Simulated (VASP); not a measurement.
# Si (P6/mmm) in VASP: further runs, part 6 of 6

VASP 6.6.1. Earlier steps stand in the parts before.

### Step 92. Equation of state, PBE, 14.23 Å³/atom

Contents of INCAR:

```
SYSTEM = Si
PREC = Normal ; ENCUT = 520
EDIFF = 1E-6 ; ISMEAR = 0
SIGMA = 0.05 ; LREAL = .False.
LASPH = .True. ; NELM = 100
ALGO = Normal ; ISIF = 2
LWAVE = .False. ; LCHARG = .False.
GGA = PE ; ADDGRID = .False.
```

Contents of KPOINTS:

```
regular mesh
0
Gamma
  7 7 6
  0 0 0
```

Contents of POSCAR:

```
Si
1.0
    2.5940708756      0.0000000000      0.0000000000
   -1.2970354378      2.2465312775      0.0000000000
    0.0000000000      0.0000000000      2.4414400160
Si
1
Direct
    0.0000000000      0.0000000000      0.0000000000
```

Run with:

```sh
cat potpaw_PBE.64/Si/POTCAR > POTCAR
mpirun -np 1 vasp_std > vasp.out
```

It took 5.4 s on 1 thread of Intel Xeon Platinum 8488C (Sapphire Rapids), shared host; peak memory 0.1 GiB.

These settings aren't checked as converged: the numbers below hold their error.

What came out:

* Free energy: -5.1876 eV
* Pressure: 7.3 GPa
* Band gap on the k mesh: none (metal or under the smearing width)

Caveat: the k mesh is coarse (spacing up to 0.43 Å⁻¹), so the values aren't converged.

### Step 93. Equation of state, PBE, 15.11 Å³/atom

INCAR is that of step 92.

KPOINTS is that of step 92.

Contents of POSCAR:

```
Si
1.0
    2.6464904709      0.0000000000      0.0000000000
   -1.3232452355      2.2919279786      0.0000000000
    0.0000000000      0.0000000000      2.4907753286
Si
1
Direct
    0.0000000000      0.0000000000      0.0000000000
```

Potentials or basis: VASP PAW PBE potentials, release 64 (Si).

Run with:

```sh
cat potpaw_PBE.64/Si/POTCAR > POTCAR
mpirun -np 1 vasp_std > vasp.out
```

It took 5.6 s on 1 thread of Intel Xeon Platinum 8488C (Sapphire Rapids), shared host; peak memory 0.1 GiB.

These settings aren't checked as converged: the numbers below hold their error.

What came out:

- Free energy: -5.2055 eV
- Pressure: -0.4 GPa
- Band gap on the k mesh: none (metal or under the smearing width)

Caveat: the k mesh is coarse (spacing up to 0.42 Å⁻¹), so the values aren't converged.

### Step 94. Equation of state, PBE, 14.23 Å³/atom

Contents of INCAR:

```
SYSTEM = Si
PREC = Accurate ; ENCUT = 520
EDIFF = 1E-6 ; ISMEAR = 0
SIGMA = 0.05 ; LREAL = Auto
LASPH = .True. ; NELM = 100
ALGO = Normal ; ISIF = 2
LWAVE = .False. ; LCHARG = .False.
GGA = PE ; ADDGRID = .False.
```

KPOINTS is that of step 93.

Contents of POSCAR:

```
Si
1.0
    2.5940708756      0.0000000000      0.0000000000
   -1.2970354378      2.2465312775      0.0000000000
    0.0000000000      0.0000000000      2.4414400160
Si
1
Direct
    0.0000000000      0.0000000000      0.0000000000
```

Run with:

```sh
cat potpaw_PBE.64/Si/POTCAR > POTCAR
mpirun -np 1 vasp_std > vasp.out
```

Wall time 6.6 s (1 thread of Intel Xeon Platinum 8488C (Sapphire Rapids), shared host); peak memory 0.11 GiB.

These settings aren't checked as converged: the numbers below hold their error.

Results:

* Free energy: -5.1881 eV
* Pressure: 7.3 GPa
* Band gap on the k mesh: none (metal or under the smearing width)

Caveat: the k mesh is coarse (spacing up to 0.43 Å⁻¹), so the values aren't converged.

### Step 95. Equation of state, PBE, 15.11 Å³/atom

INCAR is that of step 94.

KPOINTS is that of step 94.

Contents of POSCAR:

```
Si
1.0
    2.6464904709      0.0000000000      0.0000000000
   -1.3232452355      2.2919279786      0.0000000000
    0.0000000000      0.0000000000      2.4907753286
Si
1
Direct
    0.0000000000      0.0000000000      0.0000000000
```

Run with:

```sh
cat potpaw_PBE.64/Si/POTCAR > POTCAR
mpirun -np 1 vasp_std > vasp.out
```

Wall time 6.8 s (1 thread of Intel Xeon Platinum 8488C (Sapphire Rapids), shared host); peak memory 0.11 GiB.

These settings aren't checked as converged: the numbers below hold their error.

What came out:

* Free energy: -5.2059 eV
* Pressure: -0.4 GPa
* Band gap on the k mesh: none (metal or under the smearing width)

Caveat: the k mesh is coarse (spacing up to 0.42 Å⁻¹), so the values aren't converged.

### Step 96. Equation of state, PBE, 14.23 Å³/atom

Contents of INCAR:

```
SYSTEM = Si
PREC = Accurate ; ENCUT = 520
EDIFF = 1E-4 ; ISMEAR = 0
SIGMA = 0.05 ; LREAL = .False.
LASPH = .True. ; NELM = 100
ALGO = Normal ; ISIF = 2
LWAVE = .False. ; LCHARG = .False.
GGA = PE ; ADDGRID = .False.
```

KPOINTS is that of step 95.

Contents of POSCAR:

```
Si
1.0
    2.5940708756      0.0000000000      0.0000000000
   -1.2970354378      2.2465312775      0.0000000000
    0.0000000000      0.0000000000      2.4414400160
Si
1
Direct
    0.0000000000      0.0000000000      0.0000000000
```

Potentials or basis: VASP PAW PBE potentials, release 64 (Si).

Run with:

```sh
cat potpaw_PBE.64/Si/POTCAR > POTCAR
mpirun -np 1 vasp_std > vasp.out
```

It took 6.1 s on 1 thread of Intel Xeon Platinum 8488C (Sapphire Rapids), shared host; peak memory 0.11 GiB.

The run converged, but some of its settings lie outside the range that counts as converged, so its numbers aren't taken as properties of the crystal.

Results:

```
Free energy            : -5.1876 eV
Pressure               : 7.3 GPa
Band gap on the k mesh : none (metal or under the smearing width)
```

Caveat: the k mesh is coarse (spacing up to 0.43 Å⁻¹), so the values aren't converged.

### Step 97. Equation of state, PBE, 15.11 Å³/atom

INCAR is that of step 96.

KPOINTS is that of step 96.

Contents of POSCAR:

```
Si
1.0
    2.6464904709      0.0000000000      0.0000000000
   -1.3232452355      2.2919279786      0.0000000000
    0.0000000000      0.0000000000      2.4907753286
Si
1
Direct
    0.0000000000      0.0000000000      0.0000000000
```

Run with:

```sh
cat potpaw_PBE.64/Si/POTCAR > POTCAR
mpirun -np 1 vasp_std > vasp.out
```

Wall time 6.1 s (1 thread of Intel Xeon Platinum 8488C (Sapphire Rapids), shared host); peak memory 0.11 GiB.

The run converged, but some of its settings lie outside the range that counts as converged, so its numbers aren't taken as properties of the crystal.

Results:

* Free energy: -5.2055 eV
* Pressure: -0.4 GPa
* Band gap on the k mesh: none (metal or under the smearing width)

Caveat: the k mesh is coarse (spacing up to 0.42 Å⁻¹), so the values aren't converged.

### Step 98. Equation of state, PBE, 14.23 Å³/atom

Contents of INCAR:

```
SYSTEM = Si
PREC = Accurate ; ENCUT = 650
EDIFF = 1E-6 ; ISMEAR = 0
SIGMA = 0.05 ; LREAL = .False.
LASPH = .True. ; NELM = 100
ALGO = Normal ; ISIF = 2
LWAVE = .False. ; LCHARG = .False.
GGA = PE ; ADDGRID = .False.
```

KPOINTS is that of step 97.

Contents of POSCAR:

```
Si
1.0
    2.5940708756      0.0000000000      0.0000000000
   -1.2970354378      2.2465312775      0.0000000000
    0.0000000000      0.0000000000      2.4414400160
Si
1
Direct
    0.0000000000      0.0000000000      0.0000000000
```

Run with:

```sh
cat potpaw_PBE.64/Si/POTCAR > POTCAR
mpirun -np 1 vasp_std > vasp.out
```

It took 6.4 s on 1 thread of Intel Xeon Platinum 8488C (Sapphire Rapids), shared host; peak memory 0.12 GiB.

These settings aren't checked as converged: the numbers below hold their error.

Results:

```yaml
Free_energy: -5.1877 eV
Pressure: 7.3 GPa
Band_gap_on_the_k_mesh: none (metal or under the smearing width)
```

Caveat: the k mesh is coarse (spacing up to 0.43 Å⁻¹), so the values aren't converged.

### Step 99. Equation of state, PBE, 15.11 Å³/atom

INCAR is that of step 98.

KPOINTS is that of step 98.

Contents of POSCAR:

```
Si
1.0
    2.6464904709      0.0000000000      0.0000000000
   -1.3232452355      2.2919279786      0.0000000000
    0.0000000000      0.0000000000      2.4907753286
Si
1
Direct
    0.0000000000      0.0000000000      0.0000000000
```

Potentials or basis: VASP PAW PBE potentials, release 64 (Si).

Run with:

```sh
cat potpaw_PBE.64/Si/POTCAR > POTCAR
mpirun -np 1 vasp_std > vasp.out
```

Run time: 6.5 s. Hardware: 1 thread of Intel Xeon Platinum 8488C (Sapphire Rapids), shared host; peak memory 0.12 GiB.

The run converged, but some of its settings lie outside the range that counts as converged, so its numbers aren't taken as properties of the crystal.

Results:

```yaml
Free_energy: -5.2056 eV
Pressure: -0.4 GPa
Band_gap_on_the_k_mesh: none (metal or under the smearing width)
```

Caveat: the k mesh is coarse (spacing up to 0.42 Å⁻¹), so the values aren't converged.

### Step 100. Equation of state, PBE, 14.23 Å³/atom

INCAR, as its differences from that of step 99:

```diff
@@ -1,3 +1,3 @@
 SYSTEM = Si
-PREC = Accurate ; ENCUT = 650
+PREC = Accurate ; ENCUT = 460
 EDIFF = 1E-6 ; ISMEAR = 0
```

Contents of KPOINTS:

```
regular mesh
0
Gamma
  8 8 8
  0 0 0
```

Contents of POSCAR:

```
Si
1.0
    2.5940708756      0.0000000000      0.0000000000
   -1.2970354378      2.2465312775      0.0000000000
    0.0000000000      0.0000000000      2.4414400160
Si
1
Direct
    0.0000000000      0.0000000000      0.0000000000
```

Run with:

```sh
cat potpaw_PBE.64/Si/POTCAR > POTCAR
mpirun -np 1 vasp_std > vasp.out
```

Wall time 5.6 s (1 thread of Intel Xeon Platinum 8488C (Sapphire Rapids), shared host); peak memory 0.11 GiB.

These settings aren't checked as converged: the numbers below hold their error.

Results:

```
Free energy            : -5.0955 eV
Pressure               : 7.5 GPa
Band gap on the k mesh : none (metal or under the smearing width)
```

### Step 101. Equation of state, PBE, 15.11 Å³/atom

INCAR is that of step 100.

KPOINTS is that of step 100.

Contents of POSCAR:

```
Si
1.0
    2.6464904709      0.0000000000      0.0000000000
   -1.3232452355      2.2919279786      0.0000000000
    0.0000000000      0.0000000000      2.4907753286
Si
1
Direct
    0.0000000000      0.0000000000      0.0000000000
```

Run with:

```sh
cat potpaw_PBE.64/Si/POTCAR > POTCAR
mpirun -np 1 vasp_std > vasp.out
```

Run time: 6.7 s. Hardware: 1 thread of Intel Xeon Platinum 8488C (Sapphire Rapids), shared host; peak memory 0.11 GiB.

The run converged, but some of its settings lie outside the range that counts as converged, so its numbers aren't taken as properties of the crystal.

What came out:

```
Free energy            : -5.1158 eV
Pressure               : 0.1 GPa
Band gap on the k mesh : none (metal or under the smearing width)
```

### Step 102. Equation of state, PBE, 14.23 Å³/atom

INCAR, as its differences from that of step 101:

```diff
@@ -1,3 +1,3 @@
 SYSTEM = Si
-PREC = Accurate ; ENCUT = 460
+PREC = Accurate ; ENCUT = 520
 EDIFF = 1E-6 ; ISMEAR = 0
```

KPOINTS is that of step 101.

Contents of POSCAR:

```
Si
1.0
    2.5940708756      0.0000000000      0.0000000000
   -1.2970354378      2.2465312775      0.0000000000
    0.0000000000      0.0000000000      2.4414400160
Si
1
Direct
    0.0000000000      0.0000000000      0.0000000000
```

Potentials or basis: VASP PAW PBE potentials, release 64 (Si).

Run with:

```sh
cat potpaw_PBE.64/Si/POTCAR > POTCAR
mpirun -np 1 vasp_std > vasp.out
```

Wall time 6.9 s (1 thread of Intel Xeon Platinum 8488C (Sapphire Rapids), shared host); peak memory 0.11 GiB.

The run converged, but some of its settings lie outside the range that counts as converged, so its numbers aren't taken as properties of the crystal.

What came out:

```yaml
Free_energy: -5.0955 eV
Pressure: 7.5 GPa
Band_gap_on_the_k_mesh: none (metal or under the smearing width)
```

### Step 103. Equation of state, PBE, 15.11 Å³/atom

INCAR is that of step 102.

KPOINTS is that of step 102.

Contents of POSCAR:

```
Si
1.0
    2.6464904709      0.0000000000      0.0000000000
   -1.3232452355      2.2919279786      0.0000000000
    0.0000000000      0.0000000000      2.4907753286
Si
1
Direct
    0.0000000000      0.0000000000      0.0000000000
```

Run with:

```sh
cat potpaw_PBE.64/Si/POTCAR > POTCAR
mpirun -np 1 vasp_std > vasp.out
```

Wall time 6.7 s (1 thread of Intel Xeon Platinum 8488C (Sapphire Rapids), shared host); peak memory 0.11 GiB.

These settings aren't checked as converged: the numbers below hold their error.

Results:

| Quantity | Value |
| --- | --- |
| Free energy | -5.1158 eV |
| Pressure | 0.1 GPa |
| Band gap on the k mesh | none (metal or under the smearing width) |
